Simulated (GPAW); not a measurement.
Runs of GPAW 26.7.0 on V. Symmetry: Im-3m, No. 229, cubic system. The conventional cell has a = 3.029 Å, b = 3.029 Å, c = 3.029 Å, α = 90.00°, β = 90.00°, γ = 90.00°. V (site symmetry m-3m) is surrounded by 8 V at 2.62 Å. 

| task | level | potentials or basis | spin | U | cell | k mesh | smearing | U projector left unscaled | maxiter | band path | band points | data set | other keys | gap on the mesh (eV) | pressure (GPa) | moment (μB) |
| --- | --- | --- | --- | --- | --- | --- | --- | --- | --- | --- | --- | --- | --- | --- | --- | --- |
| band structure | SCAN+D3(BJ)+U | GPAW PAW data sets (gpaw-data 1.2.1), other valence, pw | collinear, ferromagnetic start | V d U = 6.2 eV | as given | 12 × 12 × 12 | fermi-dirac 0.05 eV | no | 50 | GHNGPH,PN | 80 | V 5 | several, not listed | - | 70.1 | 2.58 |
| band structure | BP86+U | PAW data sets generated in the run's folder for this functional, pw | collinear, random start | V d U = 3 eV | as given | 12 × 12 × 12 | fermi-dirac 0.05 eV | no | 150 | GHNGPH,PN | 60 | - | - | - | 0.6 | 0.00 |
| electron localisation function | PBEsol | PAW data sets generated in the run's folder for this functional, pw | collinear, ferromagnetic start | - | as given | 12 × 12 × 12 | fermi-dirac 0.001 eV | - | 60 | - | - | - | several, not listed | none | (a) | 0.10 |
| single point | C09-vdW | GPAW PAW data sets (gpaw-data 1.2.1), pw | collinear, random start | - | cell strained at random at fixed volume | 9 × 9 × 9 | fermi-dirac 0.05 eV | - | 150 | - | - | - | - | none | - | 0.00 |

Alike in all rows: cutoff (eV) 600.

Q: Fill in the values left out.

A: (a) -10.6.

Caveats: the PAW data sets were made with another functional, which shifts forces and pressure a little (some runs); the U is typed as a test and isn't derived for this compound (some runs); the pressure on the cell as given is tens of GPa (some runs); pairwise dispersion overbinds metals, which lowers pressure and volume (some runs).

A gap of «none» marks a metal or a gap under the smearing width.

The runs don't all hold the same shells in valence.

Runs at the PBE level aren't shown here.

Run times: 4 timed runs behind this needed 38 s to 5.3 min of wall time each, on one thread of Arm Neoverse V1. Of these: BP86+U band structure, 48 s; C09-vdW single point, 2 min; SCAN+D3(BJ)+U band structure, 5.3 min. This isn't a like-for-like benchmark. The hosts were shared with other jobs.
